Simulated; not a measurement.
# Te2Mo (P6_3/mmc): settings compared, part 2 of 2

The steps go on from the part before.

## Step 3: Relaxation of cell and atoms, revPBE+D3(BJ)

input.yaml reads:

```yaml
crystal:
  lattice:
    - [3.5182, 0.0, 0.0]
    - [-1.7591, 3.0468505756, 0.0]
    - [0.0, 0.0, 13.9736]
  atoms:
    - { symbol: Te, position: [0.6666666667, 0.3333333333, 0.379] }
    - { symbol: Te, position: [0.3333333333, 0.6666666667, 0.879] }
    - { symbol: Te, position: [0.6666666667, 0.3333333333, 0.121] }
    - { symbol: Te, position: [0.3333333333, 0.6666666667, 0.621] }
    - { symbol: Mo, position: [0.6666666667, 0.3333333333, 0.75] }
    - { symbol: Mo, position: [0.3333333333, 0.6666666667, 0.25] }
hamiltonian:
  xc: revpbe
  pseudopotentials: { kind: paw }
  dispersion: d3bj
kpoints:
  mp_grid: { grid: [7, 7, 2] }
scf:
  occupations: { method: fermi_dirac, width: 0.05 }
output:
  forces: true
  stress: true
  eigenvalues: true
relax:
  f_tol: 0.01
  max_steps: 40
  cell: { stress_tol: 0.05 }
```

Potentials or basis: built-in PAW.

Started as:

```console
dft run input.yaml --threads 2 --pin off --max-ram 5632MiB --backend cpu --events-out ev --progress --plain --runs-dir out
```

The log of the run:

```text
Warning: RAYON_NUM_THREADS=2 ignored (pool sized by the plan → 2); use --threads N
Engine: dft, aarch64-unknown-linux-gnu
Pseudopotentials: kind: paw
Pseudopotential: Te, paw, valence charge 16, recommended cutoff 420 eV (normal), Te.paw
Pseudopotential: Mo, paw, valence charge 14, recommended cutoff 420 eV (normal), Mo.paw
Functional definition: revPBE
  parameter kappa = 1.245
  parameter beta = 0.06672455060314922
  exchange = pbe_x(kappa = kappa, mu = beta*pi^2/3)
  correlation = pbe_c(beta = beta)
[... 150 lines left out ...]
  k-point 1: bands = ["-46.8898", "-46.8898", "-22.9076", "-22.9076", "-22.9076", "-22.9076", "-22.8970", "-22.8970", "-22.8970", "-22.8970", "-22.8439", "-22.8439", "-22.8439", "-22.8439", "-22.8328", "-22.8328", "-22.8328", "-22.8328", "-22.8262", "-22.8262", "-22.8178", "-22.8178", "-21.0812", "-21.0812", "-20.8975", "-20.8975", "-20.8975", "-20.8975", "0.6744", "0.6744", "1.8183", "1.8183", "8.2291", "8.2291", "11.7276", "11.7276", "12.1557", "12.1557", "12.1557", "12.1557", "12.9473", "12.9473", "12.9473", "12.9473", "14.0132", "14.0132", "16.9028", "16.9028", "16.9028", "16.9028", "17.3466", "17.3466", "17.3466", "17.3466", "20.2861", "20.2861"]
  k-point 2: bands = ["-46.8876", "-46.8876", "-22.9064", "-22.9053", "-22.9030", "-22.9019", "-22.9009", "-22.8999", "-22.8926", "-22.8919", "-22.8476", "-22.8468", "-22.8430", "-22.8422", "-22.8414", "-22.8370", "-22.8363", "-22.8313", "-22.8243", "-22.8229", "-22.8165", "-22.8142", "-21.0667", "-21.0666", "-20.9283", "-20.9283", "-20.9034", "-20.9034", "0.8013", "1.4024", "1.4865", "2.3490", "7.9039", "9.7423", "10.2026", "11.4720", "11.5760", "12.0795", "12.3680", "12.4312", "12.5319", "12.6340", "12.7412", "12.8035", "13.5909", "13.9110", "16.0364", "16.2297", "16.2437", "16.3592", "16.3863", "16.9118", "16.9804", "17.4339", "20.6183", "21.1713"]
  k-point 15: bands = ["-46.8772", "-46.8772", "-22.9133", "-22.9133", "-22.8897", "-22.8897", "-22.8842", "-22.8842", "-22.8813", "-22.8813", "-22.8619", "-22.8619", "-22.8531", "-22.8531", "-22.8409", "-22.8409", "-22.8391", "-22.8391", "-22.8165", "-22.8165", "-22.8028", "-22.8028", "-21.0323", "-21.0323", "-20.9984", "-20.9984", "-20.9729", "-20.9729", "3.1974", "3.1974", "3.4762", "3.4762", "8.7658", "8.7658", "9.0214", "9.0214", "9.9401", "9.9401", "10.2359", "10.2359", "11.2916", "11.2916", "11.8589", "11.8589", "13.5186", "13.5186", "15.1442", "15.1442", "15.5011", "15.5011", "16.1207", "16.1207", "17.6612", "17.6612", "19.1729", "19.1729"]
--- Relaxed structure (6 steps of the walk, 5 accepted, 1 SCFs on fresh bases) ---
  F+E_penalty+E_count = -37874.67402917 eV   max|allowed force component| = 1.583e-3 eV/Å   (the final SCF, on the basis selected at the relaxed cell)
  cell:  # Å, volume = 139.0337 Å³
    - [3.462395231850846, -1.0632117512232499e-35, 0.0]
    - [-1.731197615925423, 2.998522228724944, 0.0]
    - [0.0, 0.0, 13.391710861807361]
  atoms:
    - { symbol: Te, position: [0.6666666666666667, 0.33333333333333337, 0.3862013582613617] }
    - { symbol: Te, position: [0.33333333333333337, 0.6666666666666667, 0.8862013582613619] }
    - { symbol: Te, position: [0.6666666666666667, 0.33333333333333337, 0.11379864173863839] }
    - { symbol: Te, position: [0.33333333333333337, 0.6666666666666667, 0.6137986417386385] }
    - { symbol: Mo, position: [0.6666666666666667, 0.33333333333333337, 0.7500000000000002] }
    - { symbol: Mo, position: [0.33333333333333337, 0.6666666666666667, 0.25000000000000006] }
```

Wall time 27 s (2 threads of Arm Neoverse V2, shared host); peak memory 0.48 GiB.

What came out:

```yaml
Free_energy: -37874.6740 eV
Relaxed_volume: 23.17 Å³/atom
Relaxed_cell: a = 3.462 Å, b = 3.462 Å, c = 13.392 Å, α = 90.00°, β = 90.00°, γ = 120.00°
Space_group_after_relaxing_to_0.05_Å: P6_3/mmc (No. 194)
Energy_gained_by_relaxing: 20.6 meV/atom
Ionic_steps: 6
Pressure_after_relaxing: 0.0 GPa
Band_gap_on_the_k_mesh: 0.64 eV, indirect (least direct gap 1.13 eV)
```

The path:
| step | energy change (eV) | largest force (eV/Å) | volume (Å³) |
| --- | --- | --- | --- |
| 1 | 0.0000 | 0.2147 | 149.79 |
| 2 | -0.1099 | 0.0435 | 142.17 |
| 3 | -0.1231 | 0.0803 | 137.78 |
| 4 | -0.1246 | 0.0984 | 138.78 |
| 5 | -0.1262 | 0.0014 | 139.03 |
| 6 | -0.1239 | 0.0016 | 139.03 |

Final structure:
```
Te Mo
1.0
     3.46240    0.00000    0.00000
    -1.73120    2.99852    0.00000
     0.00000    0.00000   13.39171
Te Mo
4 2
Direct
  0.66667 0.33333 0.38620
  0.33333 0.66667 0.88620
  0.66667 0.33333 0.11380
  0.33333 0.66667 0.61380
  0.66667 0.33333 0.75000
  0.33333 0.66667 0.25000
```

Caveat: odd divisions of the mesh miss points on the zone boundary, where band edges often lie, so the gap on the mesh can be too wide; the plane-wave basis is chosen anew once the cell has moved, so the energies of steps on either side of that aren't comparable; spin-orbit coupling is left out, which moves the levels of the heavy elements; the PAW data sets come from PBE, with cores solved anew for the run's functional, which leaves a small shift of forces and pressure. As with any semilocal functional, this revPBE gap is likely too small.

## Step 4: Relaxation of cell and atoms, revPBE+D4

input.yaml: that of step 3 with these lines changed.

```diff
@@ -15,3 +15,3 @@
   pseudopotentials: { kind: paw }
-  dispersion: d3bj
+  dispersion: d4
 kpoints:
@@ -24,2 +24,6 @@
   eigenvalues: true
+  write_density: true
+  write_potential: true
+  elf: true
+  volumetric_format: npy
 relax:
```

Started as:

```console
dft run input.yaml --threads 2 --pin off --max-ram 5632MiB --backend cpu --events-out ev --progress --plain --runs-dir out
```

Run time: 27 s. Hardware: 2 threads of Arm Neoverse V2, shared host; peak memory 0.48 GiB.

The run converged. Its results:

```yaml
Free_energy: -37873.9231 eV
Relaxed_volume: 23.76 Å³/atom
Relaxed_cell: a = 3.485 Å, b = 3.485 Å, c = 13.552 Å, α = 90.00°, β = 90.00°, γ = 120.00°
Space_group_after_relaxing_to_0.05_Å: P6_3/mmc (No. 194)
Energy_gained_by_relaxing: 9.3 meV/atom
Ionic_steps: 5
Pressure_after_relaxing: 0.0 GPa
Band_gap_on_the_k_mesh: 0.70 eV, indirect (least direct gap 1.22 eV)
```

Stress tensor (GPa, compression positive):
```
 0.05  0.00  0.00
 0.00  0.05  0.00
 0.00  0.00 -0.04
```

The path:
```csv
step,energy change (eV),largest force (eV/Å),volume (Å³)
1,0.0000,0.2066,149.79
2,-0.0500,0.0056,144.76
3,-0.0568,0.0450,142.12
4,-0.0572,0.0009,142.56
5,-0.0556,0.0008,142.56
```

Final structure:
```
Te Mo
1.0
     3.48532    0.00000    0.00000
    -1.74266    3.01837    0.00000
     0.00000    0.00000   13.55183
Te Mo
4 2
Cartesian
  1.7427 1.0061 5.2082
  0.0000 2.0122 11.9841
  1.7427 1.0061 1.5677
  0.0000 2.0122 8.3436
  1.7427 1.0061 10.1639
  0.0000 2.0122 3.3880
```

Levels at points of the mesh, in eV from the valence-band top:
| k point | band 42 | band 43 | band 44 | band 45 | band 46 | band 47 | band 48 | band 49 | band 50 | band 51 |
| --- | --- | --- | --- | --- | --- | --- | --- | --- | --- | --- |
| (0.00, 0.00, 0.00) | -1.08 | -1.02 | -1.02 | -0.10 | 0.00 | 2.85 | 2.85 | 3.02 | 3.02 | 3.06 |
| (0.00, 0.00, -0.50) | -1.05 | -1.05 | -1.05 | -0.03 | -0.03 | 2.89 | 2.89 | 2.89 | 2.89 | 3.29 |

Caveat: odd divisions of the mesh miss points on the zone boundary, where band edges often lie, so the gap on the mesh can be too wide; the plane-wave basis is chosen anew once the cell has moved, so the energies of steps on either side of that aren't comparable; spin-orbit coupling is left out, which moves the levels of the heavy elements; the PAW data sets come from PBE, with cores solved anew for the run's functional, which leaves a small shift of forces and pressure. As with any semilocal functional, this revPBE gap is likely too small.

## Step 5: Overview

```tsv
level	gap on the mesh (eV)	pressure (GPa)	relaxed volume (Å³/atom)
revPBE	1.34	0.0	38.98
revPBE+D3(BJ)	0.64	0.0	23.17
revPBE+D4	0.70	0.0	23.76
```

Alike in all rows: task relaxation of cell and atoms; potentials or basis built-in PAW; no spin polarisation; cell relaxed; k mesh 7 × 7 × 2; cutoff (eV) 420; smearing fermi-dirac 0.05 eV.

Caveats: odd divisions of the mesh miss points on the zone boundary, where band edges often lie, so the gap on the mesh can be too wide; the plane-wave basis is chosen anew once the cell has moved, so the energies of steps on either side of that aren't comparable; spin-orbit coupling is left out, which moves the levels of the heavy elements; the PAW data sets come from PBE, with cores solved anew for the run's functional, which leaves a small shift of forces and pressure; the volume moved by over 15 % (some runs); this functional lacks dispersion, which binds the layers, so the pressure and a relaxed spacing across them are unreliable, and here the layers came unbound (some runs).

Total energies depend on the potentials used, so only differences within one code and one set of settings carry meaning.
